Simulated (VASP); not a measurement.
The system is CsEuCl3.

```
CELL_PARAMETERS angstrom
5.63314 0.00000 0.00000
0.00000 5.63314 0.00000
0.00000 0.00000 5.63314
ATOMIC_POSITIONS crystal
Eu 0.50000 0.50000 0.50000
Cs 0.00000 0.00000 0.00000
Cl 0.00000 0.50000 0.50000
Cl 0.50000 0.00000 0.50000
Cl 0.50000 0.50000 0.00000
```

Measurements of this composition are mostly on another form, of space group No. 127.

* Program: VASP 6.6.1
* Task: relaxation of cell and atoms
* Functional: LDA
* Potentials or basis: VASP PAW PBE potentials, release 64 (Eu_2, Cs_sv, Cl), 4f in core
* Cutoff: 600 eV
* k mesh: 4 × 4 × 4
* Occupations: fermi-dirac, width 0.05 eV
* Spin: collinear spin, ferromagnetic start, spin-orbit coupling
* Starting moments: [[0.0, 0.0, 7.0], [0.0, 0.0, 0.0], [0.0, 0.0, 0.0], [0.0, 0.0, 0.0], [0.0, 0.0, 0.0]] μB
* Hubbard terms: Eu f U = 4 eV

At the start: pressure -3.4 GPa; volume 35.75 Å³/atom.

**Question.** Where does the relaxation end?

**Answer.** Over 5 steps the energy falls by 56.1 meV/atom and the volume is 31.10 Å³/atom (-13.0 %); space group Pm-3m (No. 221, to 0.05 Å); moment 0.00 μB per cell.

Step by step:
| step | energy change (eV) | largest force (eV/Å) | pressure (GPa) | volume (Å³) |
| --- | --- | --- | --- | --- |
| 1 | 0.0000 | 0.0000 | -3.37 | 178.75 |
| 2 | -0.2672 | 0.0000 | -0.91 | 160.00 |
| 3 | -0.2803 | 0.0000 | -0.04 | 155.62 |
| 4 | -0.2802 | 0.0000 | 0.07 | 155.18 |
| 5 | -0.2803 | 0.0000 | -0.01 | 155.52 |

Final structure:
```yaml
crystal:
  lattice:
    - [5.37768, 0.00000, 0.00000]
    - [0.00000, 5.37768, 0.00000]
    - [0.00000, 0.00000, 5.37768]
  atoms:
    - { symbol: Eu, position: [0.50000, 0.50000, 0.50000] }
    - { symbol: Cs, position: [0.00000, 0.00000, 0.00000] }
    - { symbol: Cl, position: [0.00000, 0.50000, 0.50000] }
    - { symbol: Cl, position: [0.50000, 0.00000, 0.50000] }
    - { symbol: Cl, position: [0.50000, 0.50000, 0.00000] }
```

Caveat: U is put on an f shell that these potentials keep in the core, so it has next to no effect; the PAW data sets were made with another functional, which shifts forces and pressure a little.

Timing: the LDA+U cell relaxation with spin-orbit coupling behind this (5 atoms in its input) took 23 min of wall time on one MPI rank of Intel Xeon Platinum 8375C (Ice Lake). The command was `mpirun -np 1 vasp_ncl > vasp.out`. The host was shared with other jobs, which can slow a run.
